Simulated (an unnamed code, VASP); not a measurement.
One calculation of SnS2 (Berndtite-2T), two programs

Contents of INCAR:

```
SYSTEM = SnS2
  PREC = Accurate
  ENCUT = 980
  EDIFF = 1E-7
  ISMEAR = -1
  SIGMA = 0.05
  LREAL = .False.
  LASPH = .True.
  NELM = 60
  ALGO = Normal
  ISIF = 3
  LWAVE = .False.
  LCHARG = .False.
  GGA = PE
  IBRION = 2
  NSW = 60
  EDIFFG = -0.01
```

File KPOINTS:

```
regular mesh
0
Gamma
  8 8 5
  0 0 0
```

Contents of POSCAR:

```
SnS2
1.0
    3.6390000000      0.0000000000      0.0000000000
   -1.8195000000      3.1514664444      0.0000000000
    0.0000000000      0.0000000000      5.8680000000
Sn S
1 2
Direct
    0.0000000000      0.0000000000      0.0000000000
    0.6666666667      0.3333333333      0.7500000000
    0.3333333333      0.6666666667      0.2500000000
```

File input.yaml:

```yaml
crystal:
  lattice:
    - [3.639, 0.0, 0.0]
    - [-1.8195, 3.1514664444, 0.0]
    - [0.0, 0.0, 5.868]
  atoms:
    - { symbol: Sn, position: [0.0, 0.0, 0.0] }
    - { symbol: S, position: [0.6666666667, 0.3333333333, 0.75] }
    - { symbol: S, position: [0.3333333333, 0.6666666667, 0.25] }
hamiltonian:
  xc: pbe
  pseudopotentials: { kind: paw }
kpoints:
  mp_grid: { grid: [8, 8, 5] }
scf:
  occupations: { method: fermi_dirac, width: 0.05 }
output:
  forces: true
  stress: true
relax:
  f_tol: 0.01
  max_steps: 40
  cell: { stress_tol: 0.05 }
```

Alike in both runs: task relaxation of cell and atoms; functional PBE; k mesh 8 × 8 × 5; occupations fermi-dirac, width 0.05 eV; no spin polarisation.

|  | VASP | unnamed code |
| --- | --- | --- |
| version | VASP 6.6.1 | unnamed code |
| potentials or method | VASP PAW PBE potentials, release 64 (Sn_d, S_h) | unnamed-code PAW |
| plane-wave cutoff (eV) | 980 | 420 |
| valence electrons in the cell | 26 | 26 |

|  | VASP | unnamed code | unnamed code less VASP |
| --- | --- | --- | --- |
| relaxed volume (Å³/atom) | 27.01 | 27.48 | +0.475 |
| relaxed cell length with the largest relative difference (Å) | 6.826 | 6.944 | +0.1177 |
| energy change over the relaxation (meV/atom) | -28 | -29 | -0.7 |

Caveats: the volume moved by over 15 %; this functional lacks dispersion, which binds the layers, so the pressure and a relaxed spacing across them are unreliable, and here the layers came unbound; the volume moved by +20 % from the deposited cell, more than functionals usually miss (VASP); the plane-wave basis is chosen anew once the cell has moved, so the energies of steps on either side of that aren't comparable (unnamed code). Zero-point motion and thermal expansion aren't in these numbers. A k mesh can miss the band edges.

Cost of the runs:

- unnamed code: 47 s of wall time on 2 threads of an Intel Xeon at 2.5 GHz (Skylake/Cascade Lake), started by `dft run input.yaml --threads 2 --pin off --max-ram 5632MiB --backend cpu --events-out ev --progress --plain --runs-dir out`.

Each time is that of a single run on a shared host, so it is rough. The unnamed code's time covers its whole relaxation, of 14 steps. The unnamed code was a development build.
